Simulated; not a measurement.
# Structure relaxation of Nb5Te4

Level of theory: DFT PBE, scalar-relativistic, plane waves, PAW. Cutoff 420 eV, Γ-centred k mesh, Gaussian smearing, no spin polarisation in the final step.

The start is a database structure of Nb5Te4, space group I4/m (No. 87).

```xyz
9
Lattice="-5.1155 5.1155 1.8597 5.1155 -5.1155 1.8597 5.1155 5.1155 -1.8597" Properties=species:S:1:pos:R:3 pbc="T T T"
Nb    0.0000    0.0000    0.0000
Nb    3.1716    6.3432    0.0000
Nb    1.2277    1.9439    1.8597
Nb    1.9439   -1.2277    1.8597
Nb    3.8878    3.1716    0.0000
Te    0.6139    7.3663    0.0000
Te    2.2508    4.5016    1.8597
Te    4.5016   -2.2508    1.8597
Te    2.8647    0.6139    0.0000
```

Steps on the 6×6×6 mesh (9 atoms). 5 of 6 steps are shown, and the free energy counts from the last. Trial steps that were taken back and renewals of the plane-wave basis can be among the rows.

| step | ΔF (meV/atom) | V (Å³/atom) | P (GPa) | largest force component (eV/Å) |
| --- | --- | --- | --- | --- |
| 1 | 21.4 | 21.63 | 4.85 | 0.734 |
| 2 | 91.5 | 23.40 | -8.64 | 1.414 |
| 3 | 1.0 | 22.37 | -0.98 | 0.120 |
| 4 | 0.2 | 22.13 | 0.10 | 0.040 |
| 6 | 0.0 | 22.19 | -0.02 | 0.006 |

A final relaxation ran on a 12×12×12 mesh. The relaxed crystal, I4/m (No. 87):

```cif
data_structure
_symmetry_space_group_name_H-M 'I4/m'
_symmetry_Int_Tables_number 87
_cell_length_a 10.4021
_cell_length_b 10.4021
_cell_length_c 3.6929
_cell_angle_alpha 90.000
_cell_angle_beta 90.000
_cell_angle_gamma 90.000
_cell_volume 399.59
loop_
_atom_site_label
_atom_site_type_symbol
_atom_site_symmetry_multiplicity
_atom_site_Wyckoff_symbol
_atom_site_fract_x
_atom_site_fract_y
_atom_site_fract_z
_atom_site_occupancy
Nb1 Nb 2 a 0.00000 0.00000 0.00000 1
Nb2 Nb 8 h 0.31221 0.38016 0.00000 1
Te1 Te 8 h 0.06043 0.28526 0.00000 1
```

| Quantity | Value |
| --- | --- |
| Volume per atom | 22.20 Å³ |
| Density | 8.10 g/cm³ |
| Energy over the elements | -0.37 eV/atom |
| Gap on the 12×12×12 mesh | 0 eV (a metal) |

Formation energies are uncorrected and refer to the elements' standard structures at the same level.

The final run used a 12×12×12 mesh on its 9-atom cell and 0.10 eV smearing. The k mesh leaves about 4 meV/atom of noise in metals. Spin–orbit coupling is left out.

A structure relaxed within its symmetry needn't be a true minimum.

Cost: 3 runs of about 15 core-minutes in all, on Intel Xeon Platinum 8375C (Ice Lake) (shared hosts).